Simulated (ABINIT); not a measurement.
# CoO (I4/mmm) in ABINIT: notebook

One crystal, CoO, is run at these levels: PBE, LDA, PBEsol, RPBE; tasks: single point.

All numbers are computed with ABINIT 10.8.3 (patched build); they aren't measurements. Logs are shortened: lines on timing, memory, paths and dates and some standing lists are left out, and cuts for length are marked. The log counts tension as positive stress, the text compression.

## 1. The structure

It takes space group I4/mmm (No. 139, tetragonal). The conventional cell has a = 3.016 Å, b = 3.016 Å, c = 4.214 Å, α = 90.00°, β = 90.00°, γ = 90.00°. Around Co (site symmetry 4/mmm) lie 6 O at 2.11 to 2.13 Å. O (site symmetry 4/mmm) is surrounded by 6 Co at 2.11 to 2.13 Å.

## 2. Single point, PBE, collinear spin, ferromagnetic start

run.abi

```
pp_dirpath "./"
pseudos "Co.GGA_PBE-JTH.xml, O.GGA_PBE-JTH.xml"

acell 2.9981027643 2.9981027643 2.9981027643 Angstrom
rprim
    -0.5029847602     0.5029847602     0.7028603432
     0.5029847602    -0.5029847602     0.7028603432
     0.5029847602     0.5029847602    -0.7028603432
ntypat 2
znucl 27 8
natom 2
typat 1 2
xred
     0.0000000000     0.0000000000     0.0000000000
     0.5000000000     0.5000000000     0.0000000000

ecut 843.552974 eV
pawecutdg 53.0
pawxcdev 0

kptopt 1
ngkpt 10 10 10
nshiftk 1
shiftk 0.0 0.0 0.0

ixc 11

nband 16
occopt 3
tsmear 0.05 eV

nsppol 2
spinat
     0.0000000000     0.0000000000     2.0000000000
     0.0000000000     0.0000000000     0.0000000000

nstep 100
tolvrs 1.0e-9

iomode 3
prtwf 0
prteig 0
prtebands 0
enunit 1
prtden 1
prtvha 1
prtvclmb 1
prtpot 1
```

Potentials or basis: JTH PAW PBE v2.0.

Launch:

```console
abinit run.abi > log 2>&1
```

run.abo:

```text
.Version 10.8.3 of ABINIT
 Symmetries : space group I4/m m m (#139); Bravais tI (body-center tetrag.)
================================================================================
 Values of the parameters that define the memory need of the present run
     intxc =       0    ionmov =       0      iscf =      17    lmnmax =      18
     lnmax =       6     mgfft =      30  mpssoang =       3    mqgrid =    3001
     natom =       2  nloc_mem =       2    nspden =       2   nspinor =       1
    nsppol =       2      nsym =      16    n1xccc =       1    ntypat =       2
    occopt =       3   xclevel =       2
       mpw =        1078          nfft =       27000          nkpt =         102
 PAW method is used; the additional fine FFT grid is defined by:
   mgfftf=        40    nfftf =     64000
================================================================================
================================================================================

--------------------------------------------------------------------------------
------------- Echo of variables that govern the present computation ------------
--------------------------------------------------------------------------------
 -outvars: echo values of preprocessed input variables --------
            acell      5.6655931219E+00  5.6655931219E+00  5.6655931219E+00 Bohr
              amu      5.89332000E+01  1.59994000E+01
             ecut      3.10000000E+01 Hartree
           enunit           1
                       outvar_i_n : Printing only first  50 k-points.
              ixc          11
                       outvar_i_n : Printing only first  50 k-points.
         kptrlatt       10    0    0      0   10    0      0    0   10
          kptrlen      5.66559312E+01
            natom           2
            nband          16
            ngfft          30      30      30
          ngfftdg          40      40      40
             nkpt         102
           nspden           2
           nsppol           2
            nstep         100
             nsym          16
           ntypat           2
                       prtocc : prtvol=0, do not print more k-points.
                       1.000000  1.000000  1.000000  1.000000  1.000000  1.000000
                       1.000000  1.000000  1.000000  1.000000  1.000000  1.000000
                       0.000000  0.000000  0.000000  0.000000
                       1.000000  1.000000  1.000000  1.000000  1.000000  1.000000
                       1.000000  1.000000  1.000000  1.000000  1.000000  1.000000
                       0.000000  0.000000  0.000000  0.000000
                       1.000000  1.000000  1.000000  1.000000  1.000000  1.000000
                       1.000000  1.000000  1.000000  1.000000  1.000000  1.000000
                       0.000000  0.000000  0.000000  0.000000
                       1.000000  1.000000  1.000000  1.000000  1.000000  1.000000
                       1.000000  1.000000  1.000000  1.000000  1.000000  1.000000
                       0.000000  0.000000  0.000000  0.000000
                       1.000000  1.000000  1.000000  1.000000  1.000000  1.000000
                       1.000000  1.000000  1.000000  1.000000  1.000000  1.000000
                       0.000000  0.000000  0.000000  0.000000
                       1.000000  1.000000  1.000000  1.000000  1.000000  1.000000
                       1.000000  1.000000  1.000000  1.000000  1.000000  1.000000
[... 118 lines left out ...]
                       1.000000  1.000000  1.000000  1.000000  1.000000  1.000000
                       1.000000  1.000000  1.000000  1.000000  1.000000  1.000000
                       0.000000  0.000000  0.000000  0.000000
                       1.000000  1.000000  1.000000  1.000000  1.000000  1.000000
                       1.000000  1.000000  1.000000  1.000000  1.000000  1.000000
                       0.000000  0.000000  0.000000  0.000000
                       1.000000  1.000000  1.000000  1.000000  1.000000  1.000000
                       1.000000  1.000000  1.000000  1.000000  1.000000  1.000000
                       0.000000  0.000000  0.000000  0.000000
                       1.000000  1.000000  1.000000  1.000000  1.000000  1.000000
                       1.000000  1.000000  1.000000  1.000000  1.000000  1.000000
                       0.000000  0.000000  0.000000  0.000000
                       1.000000  1.000000  1.000000  1.000000  1.000000  1.000000
                       1.000000  1.000000  1.000000  1.000000  1.000000  1.000000
                       0.000000  0.000000  0.000000  0.000000
                       prtocc : prtvol=0, do not print more k-points.
           occopt           3
        pawecutdg      5.30000000E+01 Hartree
         pawxcdev           0
        prtebands           0
           prteig           0
           prtpot           1
         prtvclmb           1
           prtvha           1
            prtwf           0
            rprim     -5.0298476020E-01  5.0298476020E-01  7.0286034320E-01
                       5.0298476020E-01 -5.0298476020E-01  7.0286034320E-01
                       5.0298476020E-01  5.0298476020E-01 -7.0286034320E-01
          spgroup         139
           spinat      0.0000000000E+00  0.0000000000E+00  2.0000000000E+00
                       0.0000000000E+00  0.0000000000E+00  0.0000000000E+00
           tolvrs      1.00000000E-09
           tsmear      1.83746611E-03 Hartree
            typat      1  2
[... 126 lines left out ...]
- [  0.0000E+00,   0.0000E+00,   0.0000E+00, Co]
- [  5.0000E-01,   5.0000E-01,   2.2301E-17,  O]
cartesian_forces: # hartree/bohr
- [ -0.00000000E+00,  -0.00000000E+00,  -0.00000000E+00, ]
- [ -0.00000000E+00,  -0.00000000E+00,  -0.00000000E+00, ]
force_length_stats: {min:   0.00000000E+00, max:   0.00000000E+00, mean:   0.00000000E+00, }
...

 Integrated electronic and magnetization densities in atomic spheres:
 ------------------------------------------------------------------------------------------------------------
 Radius=ratsph(iatom), smearing ratsm=  0.0000. Diff(up-dn)=approximate z local magnetic moment.
    Atom    Radius    up_density   dn_density  Total(up+dn)  Diff(up-dn)
    1 Co   2.10903     8.913609     6.353923     15.267532     2.559686
    2  O   1.41465     2.400350     2.119603      4.519953     0.280747
 ------------------------------------------------------------------------------------------------------------
  Sum:                11.313959     8.473527     19.787486     2.840432
 Total magnetization (from the atomic spheres):                2.840432
 Total magnetization (exact up - dn):                          2.907109

================================================================================

 ----iterations are completed or convergence reached----

 Mean square residual over all n,k,spin=   48.043E-09; max=  44.145E-06
 reduced coordinates (array xred) for    2 atoms
       0.000000000000      0.000000000000      0.000000000000
       0.500000000000      0.500000000000      0.000000000000
 rms dE/dt=  0.0000E+00; max dE/dt=  0.0000E+00; dE/dt below (all hartree)
    1       0.000000000000      0.000000000000      0.000000000000
    2       0.000000000000      0.000000000000      0.000000000000

 cartesian coordinates (angstrom) at end:
    1      0.00000000000000     0.00000000000000     0.00000000000000
    2      0.00000000000000     0.00000000000000     2.10724753786477

 cartesian forces (hartree/bohr) at end:
    1     -0.00000000000000    -0.00000000000000    -0.00000000000000
    2     -0.00000000000000    -0.00000000000000    -0.00000000000000
 frms,max,avg= 0.0000000E+00 0.0000000E+00   0.000E+00  0.000E+00  0.000E+00 h/b

 cartesian forces (eV/Angstrom) at end:
    1     -0.00000000000000    -0.00000000000000    -0.00000000000000
    2     -0.00000000000000    -0.00000000000000    -0.00000000000000
 frms,max,avg= 0.0000000E+00 0.0000000E+00   0.000E+00  0.000E+00  0.000E+00 e/A
 length scales=  5.665593121854  5.665593121854  5.665593121854 bohr
              =  2.998102764300  2.998102764300  2.998102764300 angstroms
 Fermi (or HOMO) energy (eV) =  10.52662   Average Vxc (eV)= -12.07170
 Eigenvalues (   eV  ) for nkpt= 102  k points, SPIN UP:
 kpt#   1, nband= 16, wtk=  0.00100, kpt=  0.0000  0.0000  0.0000 (reduced coord)
 -86.37520  -49.68762  -49.59631  -49.59631   -9.80368    7.23353    7.24303    7.28630
   7.32676    7.32676    7.38529    7.38529    7.51981   11.47809   27.28830   28.56520
 prteigrs : prtvol=0 or 1, do not print more k-points.

 Eigenvalues (   eV  ) for nkpt= 102  k points, SPIN DOWN:
 kpt#   1, nband= 16, wtk=  0.00100, kpt=  0.0000  0.0000  0.0000 (reduced coord)
 -83.32211  -46.67395  -46.63597  -46.63597   -9.31196    7.82179    7.87902    7.87902
   9.39117    9.39117    9.42600   10.56547   10.61064   12.01963   27.18028   29.10072
 prteigrs : prtvol=0 or 1, do not print more k-points.

--- !EnergyTerms
iteration_state     : {dtset: 1, }
comment             : Components of total free energy in Hartree
kinetic             :  1.92186202431626E+01
hartree             :  4.22255816323527E+01
xc                  : -6.00638641527928E+00
Ewald energy        : -1.06646217895261E+02
psp_core            :  3.50504041554917E+00
local_psp           : -1.41760455818638E+02
PAW spherical_terms :  2.69462124406130E+01
internal            : -1.62517605397500E+02
'-kT*entropy'       : -1.23428593232583E-03
total_energy        : -1.62518839683433E+02
total_energy_eV     : -4.42236291887455E+03
...

--- !EnergyTermsDC
iteration_state     : {dtset: 1, }
comment             : '"Double-counting" decomposition of free energy'
band_energy         : -1.40848231553935E+01
Ewald energy        : -1.06646217895261E+02
psp_core            :  3.50504041554917E+00
xc_dc               : -4.04202810410065E+01
PAW spherical_terms : -4.87132593254542E+00
internal            : -1.62517607608657E+02
'-kT*entropy'       : -1.23428593232583E-03
total_energy_dc     : -1.62518841894589E+02
total_energy_dc_eV  : -4.42236297904319E+03
...

--- !EnergyTermsWithPAWCore
iteration_state     : {dtset: 1, }
comment             : 'Components of total free energy, including PAW core contributions'
Total energy        : -1.46867223725749E+03
Total energy DC     : -1.46867223946865E+03
Total energy (eV)   : -3.99646075167627E+04
Total energy DC (eV): -3.99646075769314E+04
...

 Cartesian components of stress tensor (hartree/bohr^3)
  sigma(1 1)=  3.02544957E-05  sigma(3 2)=  0.00000000E+00
  sigma(2 2)=  3.02544957E-05  sigma(3 1)=  0.00000000E+00
  sigma(3 3)=  2.18967058E-05  sigma(2 1)=  0.00000000E+00

-Cartesian components of stress tensor (GPa)         [Pressure= -8.0815E-01 GPa]
- sigma(1 1)=  8.90117994E-01  sigma(3 2)=  0.00000000E+00
- sigma(2 2)=  8.90117994E-01  sigma(3 1)=  0.00000000E+00
- sigma(3 3)=  6.44223327E-01  sigma(2 1)=  0.00000000E+00

== END DATASET(S) ==============================================================
================================================================================

 -outvars: echo values of variables after computation  --------
            acell      5.6655931219E+00  5.6655931219E+00  5.6655931219E+00 Bohr
           etotal     -1.6251884189E+02
            fcart     -0.0000000000E+00 -0.0000000000E+00 -0.0000000000E+00
                      -0.0000000000E+00 -0.0000000000E+00 -0.0000000000E+00
            rprim     -5.0298476020E-01  5.0298476020E-01  7.0286034320E-01
                       5.0298476020E-01 -5.0298476020E-01  7.0286034320E-01
                       5.0298476020E-01  5.0298476020E-01 -7.0286034320E-01
           strten      3.0254495689E-05  3.0254495689E-05  2.1896705811E-05
                       0.0000000000E+00  0.0000000000E+00  0.0000000000E+00
           xangst      0.0000000000E+00  0.0000000000E+00  0.0000000000E+00
                       3.3629806150E-17  3.3629806150E-17  2.1072475379E+00
             xred      0.0000000000E+00  0.0000000000E+00  0.0000000000E+00
                       5.0000000000E-01  5.0000000000E-01  2.2300932461E-17
 Calculation completed.
```

It took 3.6 min on 1 thread of Arm Neoverse V1, shared host; peak memory 0.22 GiB.

Results:

* Free energy: -4422.3630 eV
* Pressure: -0.8 GPa
* Band gap on the k mesh: none (metal or under the smearing width)
* Net moment: 2.91 μB per cell
* Site moments: Co +2.56; O +0.28 μB
* Valence electrons inside the program's atomic spheres: Co 15.27; O 4.52

Caveat: a cell with one magnetic atom can't hold antiferromagnetic order, which such compounds often take; semilocal functionals often make such compounds metallic where correlation or magnetic order opens a gap, which also shifts bond lengths.

## 3. Single point, LDA, collinear spin, ferromagnetic start

Changes to run.abi since step 2:

```diff
@@ -18,3 +18,2 @@
 pawecutdg 53.0
-pawxcdev 0
 
@@ -25,3 +24,3 @@
 
-ixc 11
+ixc 7
```

Potentials or basis: JTH PAW PBE v2.0.

Launch:

```console
abinit run.abi > log 2>&1
```

Run time: 4.9 min. Hardware: 1 thread of Arm Neoverse V1, shared host; peak memory 0.17 GiB.

The run converged. Its results:

```
Free energy                                           : -4424.3399 eV
Pressure                                              : -33.9 GPa
Band gap on the k mesh                                : none (metal or under the smearing width)
Net moment                                            : 0.00 μB per cell
Valence electrons inside the program's atomic spheres : Co 15.38; O 4.44
```

Levels at points of the mesh, in eV from the Fermi level:
Spin up:
| k point | band 9 | band 10 | band 11 | band 12 | band 13 | band 14 | band 15 | band 16 |
| --- | --- | --- | --- | --- | --- | --- | --- | --- |
| (0.00, 0.00, 0.00) | -1.34 | -1.34 | -1.27 | -1.13 | -1.13 | 1.36 | 16.97 | 18.58 |
| (0.50, 0.00, 0.00) | -0.41 | -0.40 | -0.11 | 1.50 | 1.58 | 5.32 | 9.56 | 13.68 |
| (0.50, 0.50, 0.00) | -2.42 | -0.71 | -0.21 | -0.09 | -0.08 | 6.38 | 9.80 | 12.41 |
| (0.50, 0.50, 0.50) | -2.40 | -0.68 | -0.21 | -0.09 | -0.09 | 6.38 | 9.96 | 12.27 |
Spin down:
| k point | band 9 | band 10 | band 11 | band 12 | band 13 | band 14 | band 15 | band 16 |
| --- | --- | --- | --- | --- | --- | --- | --- | --- |
| (0.00, 0.00, 0.00) | -1.34 | -1.34 | -1.27 | -1.13 | -1.13 | 1.36 | 16.97 | 18.58 |
| (0.50, 0.00, 0.00) | -0.41 | -0.40 | -0.11 | 1.50 | 1.58 | 5.32 | 9.56 | 13.68 |
| (0.50, 0.50, 0.00) | -2.42 | -0.71 | -0.21 | -0.09 | -0.08 | 6.38 | 9.80 | 12.41 |
| (0.50, 0.50, 0.50) | -2.40 | -0.68 | -0.21 | -0.09 | -0.09 | 6.38 | 9.96 | 12.27 |

Caveat: the starting moments collapsed, and a magnetic state may lie lower; the pressure on the cell as given is tens of GPa; the PAW data sets were made with another functional, which shifts forces and pressure a little; semilocal functionals often make such compounds metallic where correlation or magnetic order opens a gap, which also shifts bond lengths. With open d or f shells a metallic result of LDA can be an artefact of self-interaction; +U or a hybrid may open a gap.

## 4. Single point, PBEsol, collinear spin, ferromagnetic start

Changes to run.abi since step 3:

```diff
@@ -18,2 +18,3 @@
 pawecutdg 53.0
+pawxcdev 0
 
@@ -24,3 +25,3 @@
 
-ixc 7
+ixc -116133
```

Launch:

```console
abinit run.abi > log 2>&1
```

It took 3.8 min on 1 thread of Arm Neoverse V1, shared host; peak memory 0.22 GiB.

It converged, with:

| Quantity | Value |
| --- | --- |
| Free energy | -4418.4097 eV |
| Pressure | -9.8 GPa |
| Band gap on the k mesh | none (metal or under the smearing width) |
| Net moment | 2.93 μB per cell |
| Site moments | Co +2.57; O +0.30 μB |
| Valence electrons inside the program's atomic spheres | Co 15.27; O 4.49 |

Stress tensor (GPa, compression positive):
```
-9.90  0.00  0.00
 0.00 -9.90  0.00
 0.00  0.00 -9.46
```

Levels at points of the mesh, in eV from the Fermi level:
Spin up:
| k point | band 11 | band 12 | band 13 | band 14 | band 15 | band 16 |
| --- | --- | --- | --- | --- | --- | --- |
| (0.00, 0.00, 0.00) | -3.21 | -3.21 | -3.12 | 0.80 | 16.48 | 17.83 |
| (0.50, 0.00, 0.00) | -1.88 | 0.02 | 0.11 | 4.78 | 9.18 | 13.04 |
| (0.50, 0.50, 0.00) | -2.42 | -2.14 | -2.11 | 5.64 | 9.55 | 11.45 |
| (0.50, 0.50, 0.50) | -2.42 | -2.15 | -2.15 | 5.64 | 9.71 | 11.31 |
Spin down:
| k point | band 7 | band 8 | band 9 | band 10 | band 11 | band 12 | band 13 | band 14 |
| --- | --- | --- | --- | --- | --- | --- | --- | --- |
| (0.00, 0.00, 0.00) | -2.70 | -2.70 | -1.15 | -1.15 | -1.10 | -0.15 | -0.14 | 1.36 |
| (0.50, 0.00, 0.00) | -4.85 | -4.82 | -0.13 | -0.10 | 0.19 | 2.56 | 2.63 | 5.09 |
| (0.50, 0.50, 0.00) | -4.03 | -3.94 | -2.33 | 0.14 | 0.17 | 0.33 | 0.84 | 6.47 |
| (0.50, 0.50, 0.50) | -4.02 | -4.02 | -2.33 | 0.16 | 0.16 | 0.37 | 0.83 | 6.47 |

Caveat: the PAW data sets were made with another functional, which shifts forces and pressure a little; a cell with one magnetic atom can't hold antiferromagnetic order, which such compounds often take; semilocal functionals often make such compounds metallic where correlation or magnetic order opens a gap, which also shifts bond lengths. With open d or f shells a metallic result of PBEsol can be an artefact of self-interaction; +U or a hybrid may open a gap.

(Continued in part 2 of 2.)
